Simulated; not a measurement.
# Electric field gradients in Al₂O₃

The cell is a Materials Project structure (computed, not necessarily an observed phase), taken as it stands.

```cif
data_structure
_symmetry_space_group_name_H-M 'P 1'
_symmetry_Int_Tables_number 1
_cell_length_a 5.5470
_cell_length_b 5.5572
_cell_length_c 9.2418
_cell_angle_alpha 79.155
_cell_angle_beta 81.201
_cell_angle_gamma 60.162
_cell_volume 242.12
loop_
_atom_site_label
_atom_site_type_symbol
_atom_site_fract_x
_atom_site_fract_y
_atom_site_fract_z
_atom_site_occupancy
Al1 Al 0.66872 0.74632 0.12290 1
Al2 Al 0.08264 0.01175 0.01472 1
Al3 Al 0.01362 0.03828 0.31016 1
Al4 Al 0.99735 0.51994 0.33032 1
Al5 Al 0.11726 0.12722 0.63086 1
Al6 Al 0.09951 0.57219 0.82355 1
Al7 Al 0.77848 0.82331 0.55735 1
Al8 Al 0.48798 0.47982 0.49527 1
Al9 Al 0.59438 0.56869 0.82530 1
Al10 Al 0.58893 0.08833 0.82114 1
O11 O 0.31344 0.90034 0.17001 1
O12 O 0.14165 0.67282 0.43130 1
O13 O 0.88966 0.85440 0.18648 1
O14 O 0.87975 0.39365 0.20109 1
O15 O 0.14850 0.17388 0.43490 1
O16 O 0.93404 0.92822 0.69074 1
O17 O 0.93017 0.47341 0.69090 1
O18 O 0.68598 0.14959 0.43707 1
O19 O 0.67297 0.66361 0.44301 1
O20 O 0.75279 0.21452 0.92436 1
O21 O 0.44735 0.44001 0.69637 1
O22 O 0.46737 0.93361 0.68952 1
O23 O 0.73979 0.72773 0.92655 1
O24 O 0.24453 0.21890 0.91541 1
O25 O 0.25312 0.70945 0.92070 1
```

Atoms are numbered from 1 in the order listed; like atoms form one site, named after its first atom.

Method: Kohn–Sham DFT, r2SCAN, plane waves and PAW, scalar-relativistic, 500 eV cutoff, Γ-centred 5×5×3 k-points, Fermi–Dirac smearing 0.02 eV.

C_Q = eQV_zz/h, which is 24.18 MHz for Q = 1 b and V_zz = 10²¹ V/m²; η = (V_xx − V_yy)/V_zz.

²⁷Al: I = 5/2, Q = 146.6 mb; ¹⁷O: I = 5/2, Q = -25.58 mb. Q values from Pyykkö, Mol. Phys. 116, 1328 (2018).

(1) What field gradients does the calculation give at each kind of site?

## Answers

(1) 

```tsv
site	atoms (order as listed)	first shell	V_zz (10²¹ V/m²)	η	C_Q (MHz)
Al1	1	4 O at 1.73–1.81 Å; also 1 O at 2.91 Å	-2.74	0.25	-9.71
Al2	2	5 O at 1.79–2.08 Å	1.87	0.97	6.64
Al3	3	6 O at 1.86–2.05 Å	-1.70	0.68	-6.03
Al4	4	5 O at 1.81–1.95 Å	2.88	0.10	10.2
Al5	5	4 O at 1.77–1.82 Å	-0.37	0.78	-1.31
Al6	6	6 O at 1.80–1.97 Å	2.17	0.75	7.68
Al7	7	6 O at 1.81–2.02 Å	1.72	0.54	6.11
Al8	8	4 O at 1.74–1.82 Å	1.79	0.38	6.34
Al9	9	6 O at 1.80–2.02 Å	-1.57	0.75	-5.57
Al10	10	6 O at 1.81–1.98 Å	-1.27	0.36	-4.51
O11	11	3 Al at 1.73–1.88 Å	-6.02	0.72	3.72
O12	12	4 Al at 1.80–2.02 Å; also 1 Al at 3.29 Å	2.68	0.63	-1.66
O13	13	4 Al at 1.81–2.08 Å	-5.23	0.40	3.23
O14	14	3 Al at 1.78–1.87 Å; also 1 Al at 2.67 Å	-5.20	0.48	3.22
O15	15	3 Al at 1.77–1.90 Å	-6.19	0.59	3.83
O16	16	4 Al at 1.81–1.98 Å; also 1 Al at 3.24 Å	3.33	0.30	-2.06
O17	17	4 Al at 1.82–1.96 Å	3.66	0.37	-2.26
O18	18	3 Al at 1.75–1.89 Å	-5.78	0.68	3.58
O19	19	3 Al at 1.74–1.82 Å; also 1 Al at 2.91 Å	-5.17	0.79	3.19
O20	20	3 Al at 1.83–1.84 Å	-5.70	0.67	3.52
O21	21	4 Al at 1.82–1.97 Å; also 1 Al at 3.24 Å	3.54	0.06	-2.19
O22	22	4 Al at 1.80–2.02 Å; also 2 Al at 3.27–3.31 Å	3.27	0.38	-2.03
O23	23	4 Al at 1.81–1.91 Å	2.78	0.22	-1.72
O24	24	3 Al at 1.80–1.83 Å; also 1 Al at 3.02 Å	-5.88	0.44	3.64
O25	25	3 Al at 1.79–1.80 Å	-5.36	0.38	3.31
```

At O11, O14, O15, O18, O20 and O24 and others V_zz stands upright on the plane through its three neighbours (within 8°) in each case. At O16, O17 and O21 V_zz points along its shortest bond, to Al (within 7°) in each case.

With these PAW files V_zz is typically within 2 to 3 % of all-electron values, but misses above 10 % occur on Al. Where η is near 1 the sign of V_zz means little.

Run time: the run behind this (25 atoms in its input) took 4.3 min (wall time) on one thread of Arm Neoverse V2. The command was `dft run input.yaml --threads 1 --pin off --max-ram 2560MiB --backend cpu --events-out ev --progress --plain --runs-dir out`. The host was shared with other jobs. The program was a development build.
